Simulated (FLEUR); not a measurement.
## HgS: equation of state with PBE

HgS:

```
Hg S
1.0
     0.00000    2.79076    2.79076
     2.79076    0.00000    2.79076
     2.79076    2.79076    0.00000
Hg S
1 1
Direct
  0.00000 0.00000 0.00000
  0.50000 0.50000 0.50000
```

Measurements of this composition are mostly on another form, of space group No. 152.

```json
{
  "Program": "FLEUR MaX-R8.1 (later development tree)",
  "Task": "equation of state",
  "Functional": "PBE",
  "Potentials or basis": "all-electron",
  "Basis": "FLAPW",
  "Kmax": "4.41 1/bohr",
  "k mesh": "8 × 8 × 8",
  "Occupations": "fermi-dirac, width 0.05 eV",
  "Spin": "no spin polarisation",
  "Gmax": "13.7 1/bohr",
  "Muffin-tin radii": "Hg 2.52, S 2.22 bohr",
  "lmax": "Hg 10, S 9",
  "Local orbitals a species": "Hg 5, S 4"
}
```

```
Equilibrium volume                      : 21.54 Å³/atom
Bulk modulus                            : 67 GPa
Pressure derivative of the bulk modulus : 5.2
```

Energy against volume, from the lowest point:
```csv
volume (Å³/atom),energy (meV/atom)
20.431,12.96
20.866,4.36
21.301,0.22
21.736,0.00
22.170,3.28
22.605,9.59
23.040,18.62
```

Spin-orbit coupling is left out, which matters for the levels of Hg.
